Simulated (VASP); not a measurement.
Write the native input for VASP 6.6.1 that does the following.

```
Task                   : single point
Functional             : PBE
Potentials or basis    : VASP PAW PBE potentials, release 64 (Ga_d, P)
Cutoff                 : 520 eV
k mesh                 : 9 × 9 × 4
Occupations            : gaussian, width 0.05 eV
Spin                   : no spin polarisation
Dipole correction      : no
Further INCAR settings : ALGO = Fast; EDIFF = 1e-06; NBANDS = 26
```

The structure of GaP lies in POSCAR:

```
GaP
1.0
    3.5706231067      0.0000000000      0.0000000000
   -1.7853115534      3.0922503178      0.0000000000
    0.0000000000      0.0000000000      6.9051745528
Ga P
2 2
Direct
    0.6666666667      0.3333333333      0.4999502976
    0.3333333333      0.6666666667      0.9999502976
    0.6666666667      0.3333333333      0.8740497024
    0.3333333333      0.6666666667      0.3740497024
```

Measurements of this composition are mostly on another form, of space group No. 216.

The cell isn't the ideal one: strain -0.080 along x and y, +0.080 along z, atoms carried along.

The input as run:

INCAR

```
PREC     = Accurate       # precision mode
ENCUT    = 520            # plane-wave cutoff, eV
EDIFF    = 1E-6           # SCF threshold, eV
ISMEAR   = 0              # smearing method
SIGMA    = 0.05           # smearing width, eV
LREAL    = F              # projectors in reciprocal space
LASPH    = T              # aspherical terms in the spheres
NELM     = 100            # most SCF steps
ALGO     = Fast           # electronic algorithm
ISIF     = 2              # what is computed and relaxed
LWAVE    = F              # write WAVECAR
LCHARG   = F              # write CHGCAR
GGA      = PE             # functional
NBANDS   = 26             # bands
```

KPOINTS

```
Automatic mesh
0
Gamma
  9 9 4
```

Potentials or basis: VASP PAW PBE potentials, release 64 (Ga_d, P).

Command:

```console
$ cat potpaw_PBE.64/Ga_d/POTCAR potpaw_PBE.64/P/POTCAR > POTCAR
$ mpirun -np 1 vasp_std > vasp.out
```

Results of the run:

| Item | Value |
| --- | --- |
| Pressure | 11.9 GPa |
| Largest force | 1.112 eV/Å |
| Band gap on the k mesh | 0.35 eV, direct |

Caveat: an odd mesh through Γ misses points on the zone boundary, where band edges often lie; forces of over 1 eV/Å show positions far from the minimum, so gaps and moduli don't describe the material at rest.

Run time: 66 s on 1 thread of Intel(R) Xeon(R) Platinum 8375C CPU @ 2.90GHz (Ice Lake), on a shared host, peak memory 0.22 GiB.
